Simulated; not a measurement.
# Guessed and relaxed cells of TePt

The guess for TePt was made by a generator: species swapped into a database cell of WC (P-6m2, No. 187), with Te on the W sites and Pt on the C sites. Lengths were set from tabulated atomic sizes, so they are only a guess.

POSCAR.start

```
Te Pt
1.0
     3.64832    0.00000    0.00000
    -1.82416    3.15953    0.00000
     0.00000    0.00000    3.55838
Te Pt
1 1
Direct
  0.00000 0.00000 0.00000
  0.66667 0.33333 0.50000
```

Theory: DFT PBE, scalar-relativistic, plane waves, PAW. Cutoff 420 eV, Gaussian smearing, Γ-centred meshes. Cell and atoms relax first on a coarse mesh and then on a finer one. In between, the cell is made exact in the group found at 0.06 Å. In metals the finer mesh still leaves noise of several meV/atom or more. The steps can't lower the symmetry of their start. No spin polarisation.

POSCAR.end

```
Te Pt
1.0
     4.08069    0.00000    0.00000
    -2.04034    3.53398    0.00000
     0.00000    0.00000    3.19481
Te Pt
1 1
Direct
  0.00000 0.00000 0.00000
  0.66667 0.33333 0.50000
```

The symmetry stays P-6m2 (No. 187). The end has the tungsten carbide type. The volume per atom grows by 12.3 %, from 20.5 to 23.0 Å³. The shortest distance goes from 2.76 Å (Te–Pt) to 2.85 Å (Te–Pt). The ratio c/a of the conventional cell changes by a factor of 0.80.

* Volume per atom: 23.04 Å³
* Density: 11.63 g/cm³
* Energy over the elements: +0.08 eV/atom
* Gap on the 18×18×16 mesh of the 2-atom cell: 0 eV (a metal)

The zero of energy is the elements' standard structures at the same level; no fitted shifts are applied. It can't be a ground state, since the elements alone are lower.

The last run used Gaussian smearing of 0.10 eV. These runs have no spin–orbit coupling, which can matter for Pt and Te. The reference form of Te is held partly by dispersion forces, which this level lacks. A structure relaxed within its symmetry needn't be a true minimum. In all, the 3 runs took 5.6 min on 1 thread of Arm Neoverse V1, on a shared host. Another cell of TePt relaxed alike, in R-3m (a cell as deposited in COD), lies 0.41 eV/atom lower, so this cell isn't the stable form at this level.
